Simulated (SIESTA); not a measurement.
# BP in SIESTA: convergence with basis size

Input of the first run (basis size SZ); the others differ in this setting and in those tied to it:

File BP.fdf:

```
SystemName                      BP
SystemLabel                     BP
NumberOfSpecies                 2
NumberOfAtoms                   2
%block ChemicalSpeciesLabel
  1  15 P
  2   5 B
%endblock ChemicalSpeciesLabel

LatticeConstant                 1.0 Ang
%block LatticeVectors
     0.0000000000     2.2690000000     2.2690000000
     2.2690000000     0.0000000000     2.2690000000
     2.2690000000     2.2690000000     0.0000000000
%endblock LatticeVectors
AtomicCoordinatesFormat         Fractional
%block AtomicCoordinatesAndAtomicSpecies
     0.7546500000     0.7555510000     0.7433890000  1  P
    -0.0097010000     0.0090470000    -0.0024710000  2  B
%endblock AtomicCoordinatesAndAtomicSpecies

%block kgrid.MonkhorstPack
    8   0   0  0.0
    0   8   0  0.0
    0   0   8  0.0
%endblock kgrid.MonkhorstPack
XC.Functional                   LDA
XC.Authors                      PW92
PAO.BasisSize                   SZ
PAO.EnergyShift                 0.003 Ry
Mesh.Cutoff                     500 Ry
OccupationFunction              FD
ElectronicTemperature           0.05 eV
MaxSCFIterations                120
SCF.MustConverge                false
SCF.Mixer.Method                Pulay
SCF.Mixer.Weight                0.25
SCF.Mixer.History               8
SCF.DM.Tolerance                5.0e-05
SCF.H.Tolerance                 1.0e-03 eV
WriteForces                     true
Charge.Mulliken                 end
```

Potentials or basis: PseudoDojo 0.4 standard (LDA files), SZ (energy shift 0.003 Ry).

Launch:

```sh
$ siesta BP.fdf > BP.out 2>&1
```

The cell isn't the ideal one: atoms moved at random, drawn with an rms of 0.05 Å.

Hardware: 1 thread of Intel(R) Xeon(R) Platinum 8375C CPU @ 2.90GHz (Ice Lake) (shared host).

```csv
basis size,"energy less the tightest run, at zero smearing (meV/atom)",pressure (GPa),largest force (eV/Å),gap on the mesh (eV),SCF cycles,CPU time (s),peak memory (GiB)
SZ,850.60,11.50,0.902,2.970,7,4.9,0.18
SZP,454.36,3.64,0.781,1.136,7,19,0.21
DZ,484.55,5.99,0.742,1.749,9,9.7,0.19
DZP,31.46,-2.06,0.714,0.903,8,27,0.22
DZDP,49.08,-4.10,0.702,0.886,10,61,0.25
TZP,0.16,-3.48,0.704,0.912,8,39,0.24
TZDP,9.57,-4.62,0.695,0.922,10,80,0.27
TZTP,0.00,-4.39,0.691,0.915,10,130,0.31
```

Against the tightest run, the largest force stays within 0.005 eV/Å from TZDP on; the gap on the mesh stays within 0.01 eV from TZP on. Not settled before the last step: the energy (to 1 meV/atom), the pressure (to 0.1 GPa). The tightest run that finished is the yardstick and may itself not be fully converged.

Caveat, for the tightest run too: the basis of atomic orbitals isn't converged, which shifts pressures, moduli and gaps.
